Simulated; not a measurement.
# GaN (F-43m), random displacements

Level of theory: DFT PBE, scalar-relativistic, plane waves, PAW. Cutoff 420 eV, Γ-centred 6×6×6 k-points, Gaussian smearing of 0.05 eV. No spin polarisation. Energies are free energies at this smearing, counted from the undisturbed cell; pressure is positive in compression.

The undisturbed cell (as given, not relaxed at this level; this zinc-blende form isn't the usual structure):

```yaml
crystal:
  lattice:
    - [4.50700, 0.00000, 0.00000]
    - [0.00000, -4.50700, 0.00000]
    - [0.00000, 0.00000, -4.50700]
  atoms:
    - { symbol: Ga, position: [0.00000, 0.50000, 0.50000] }
    - { symbol: Ga, position: [0.50000, 0.00000, 0.50000] }
    - { symbol: Ga, position: [0.50000, 0.50000, 0.00000] }
    - { symbol: Ga, position: [0.00000, 0.00000, 0.00000] }
    - { symbol: N, position: [0.75000, 0.75000, 0.75000] }
    - { symbol: N, position: [0.25000, 0.25000, 0.75000] }
    - { symbol: N, position: [0.25000, 0.75000, 0.25000] }
    - { symbol: N, position: [0.75000, 0.25000, 0.25000] }
```

The atoms are displaced (Å, in the unstrained cell):

```
atom ux uy uz
 Ga1  -0.235  -0.138   0.012
 Ga2   0.269  -0.044  -0.204
 Ga3  -0.193  -0.025   0.201
 Ga4  -0.108   0.024  -0.218
  N5   0.169   0.164  -0.043
  N6   0.044   0.277   0.241
  N7  -0.005  -0.127  -0.127
  N8   0.058  -0.130   0.140
```

Strain (Voigt, engineering shear): (0.0310, 0.0096, 0.0375, -0.0203, -0.0115, 0.0413).

Q: What are the energy change, the stress and the forces?

A: ΔE = 497.8 meV/atom; stress (xx, yy, zz, yz, xz, xy; compression positive) (-1.13, 3.67, 1.55, 9.26, 9.82, 4.04) GPa; gap on the mesh 0.45 eV.
| atom | Fx (eV/Å) | Fy | Fz |
| --- | --- | --- | --- |
| Ga1 | 5.74 | 3.68 | 5.04 |
| Ga2 | -0.30 | 1.09 | 2.91 |
| Ga3 | -0.41 | 0.81 | -1.64 |
| Ga4 | 2.95 | 0.58 | 1.73 |
| N5 | -4.28 | -4.34 | -4.63 |
| N6 | -2.29 | -3.38 | -3.48 |
| N7 | 0.49 | 1.46 | 1.31 |
| N8 | -1.90 | 0.11 | -1.24 |

Cost: 1 run of about 0.62 core-minutes, on Arm Neoverse V2 (shared hosts).